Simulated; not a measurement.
**YSb: moving Y off its site**

YSb, Fm-3m, a = 6.190 Å (as given, not relaxed at this level: -2.2 GPa). The structure is a COD entry; whether it is the stable form wasn't checked. The program: PBEsol, PAW, 420 eV, Γ-centred 14×14×14 mesh on 2 atoms, Gaussian smearing 0.15 eV; no spin polarisation.

```xyz
2
Lattice="0.0000 3.0950 3.0950 3.0950 0.0000 3.0950 3.0950 3.0950 0.0000" Properties=species:S:1:pos:R:3 pbc="T T T"
Y     3.0950    3.0950    3.0950
Sb    0.0000    0.0000    0.0000
```

Atom 1 (Y) moves by x along the unit vector (0.707, 0.707, 0.000), with its periodic images; all else is held. y is the free energy of the cell over the start, F the force along the path summed over the moved atoms. Symmetry makes y even in x.

| x (Å) | y (meV) | F (eV/Å) |
| --- | --- | --- |
| -0.1000 | ? | ? |
| -0.0500 | 5.84 | 0.23 |
| 0.0000 | 0.00 | 0.00 |
| 0.0125 | 0.37 | -0.06 |
| 0.0250 | 1.46 | -0.12 |
| 0.0375 | 3.29 | -0.18 |
| 0.0625 | 9.11 | -0.29 |
| 0.0750 | 13.12 | -0.35 |
| 0.0875 | 17.84 | -0.41 |

Task: Fit y = c2 x² + c4 x⁴ to the energies of the other rows, give the force constant, and predict energy and force of the missing row.

Result: Least squares on the rows shown. y = 2337.6 x² − 984.18 x⁴. The force constant is 2 c2 = 4.68 eV/Å², for the cell as given, at -2.2 GPa (for all images moving together, not for a lone atom). With two atoms in a cubic cell this is the optical mode at Γ (in a metal it hangs on mesh and smearing): ω = 521.5 √(2 c2/μ) = 157 cm⁻¹ for μ = 51.39 u. The force −dy/dx at the missing row is 0.46 eV/Å (computed 0.46). At x = -0.1000 the fit asked for gives 23.28 meV. The run gave 23.28 meV, the same to the digits shown.

Run times: 9 of the runs behind this (PBEsol single point; inputs of 2 atoms) took 5.6 to 32 s of wall time each (median 32 s), on one thread of Arm Neoverse V1 or Arm Neoverse V2. Launch command: `dft run input.yaml --threads 1 --pin off --max-ram 2560MiB --backend cpu --events-out ev --progress --plain --runs-dir out`. The hosts were shared, and the program was a development build.
